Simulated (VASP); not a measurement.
## GaSe under changes of volume

One of the cells (27.382 Å³/atom); the others are scaled copies at fixed shape and fractional positions:

```
Se Ga
1.0
     1.89959    1.09673    8.76235
    -1.89959    1.09673    8.76235
     0.00000   -2.19346    8.76235
Se Ga
2 2
Cartesian
  0.0000 0.0000 15.1407
  0.0000 0.0000 19.9170
  0.0000 0.0000 25.0657
  0.0000 0.0000 1.2306
```

Measurements of this composition are mostly on another form, of space group No. 187.

```yaml
Program: VASP 6.6.1
Functional: PBEsol
Potentials_or_basis: VASP PAW PBE potentials, release 64 (Se, Ga_d)
Cutoff: 520 eV
k_mesh: 8 × 8 × 8
Occupations: fermi-dirac, width 0.05 eV
Spin: no spin polarisation
```

| volume (Å³/atom) | energy over the lowest point (meV/atom) | pressure (GPa) | gap on the mesh (eV) | largest force (eV/Å) |
| --- | --- | --- | --- | --- |
| 25.235 | ? | ? | ? | ? |
| 25.772 | 4.14 | 1.8 | 1.42 | 0.410 |
| 26.308 | 0.00 | 0.6 | 1.33 | 0.236 |
| 27.382 | 2.92 | -1.4 | 1.17 | 0.084 |
| 27.919 | 9.21 | -2.3 | 1.09 | 0.223 |
| 28.456 | 18.25 | -3.1 | 1.02 | 0.353 |

Task: What does the run at 25.235 Å³/atom give?

Result: Energy over the lowest point 12.62 meV/atom; pressure 3.2 GPa; gap on the mesh 1.52 eV; largest force 0.599 eV/Å.

Worked out: A Birch-Murnaghan fit of order 3 (a polynomial in V^(-2/3)) to the other rows has its minimum at 26.61 Å³/atom with B0 = V·E''(V) = 54 GPa and B' = 4.7 at fixed shape and positions, which overstates the stiffness. It gives 12.64 meV/atom at 25.235 Å³/atom, against the run's 12.62, and -dE/dV = 3.2 GPa, against 3.2. A straight line through the other rows of the gap, of slope -4.04 eV per unit of ln V (its deformation potential), extrapolates to 1.50 eV, against the run's 1.52.

Energies are extrapolated to zero smearing.

Caveats: the PAW data sets were made with another functional, which shifts forces and pressure a little.

A mesh can miss the band edges. Spin-orbit coupling on Ga, Se is left out.

Run times: 6 timed runs behind this (PBEsol equation of state; inputs of 4 atoms) took 10 to 14 min of wall time each (median 11 min), on one MPI rank of Intel Xeon 6975P-C (Granite Rapids). Launch command: `mpirun -np 1 vasp_std > vasp.out`. The hosts were shared, so the times are rough.
